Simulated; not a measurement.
# Electric field gradients in NbAs2

Method: DFT LDA, scalar-relativistic, plane waves, PAW. Settings: 420 eV plane-wave cutoff, Γ-centred 12×12×6 mesh, Fermi-Dirac smearing of 0.15 eV. No spin polarisation.

Equilibrium structure at this level:
```
CELL_PARAMETERS angstrom
4.63812 -1.67119 0.00280
4.63812 1.67119 0.00280
-3.78935 0.00000 6.72945
ATOMIC_POSITIONS crystal
Nb 0.15701 0.15701 0.19571
Nb 0.84299 0.84299 0.80429
As 0.40532 0.40532 0.10834
As 0.59468 0.59468 0.89166
As 0.85877 0.85877 0.47139
As 0.14123 0.14123 0.52861
```

In a metal these results depend on the k mesh and the smearing. A semilocal functional can close a gap that the real compound has. Spin–orbit coupling is left out, which matters for gradients at heavy nuclei.

Give V_zz (10²¹ V/m²) and the asymmetry η at each distinct site.

Results:

```
       atom V_zz     η
Nb (atom 1)   -5.85  0.23
As (atom 3)   -6.52  0.27
As (atom 5)  -16.64  0.65
```

Time and hardware: a run of the LDA single point behind this (6 atoms in its input) needed 20 s on 2 threads of virtual AMD Turin (Zen 5), with a peak memory of 1.1 GiB. The host was shared, so the time is rough. The program was a development build.
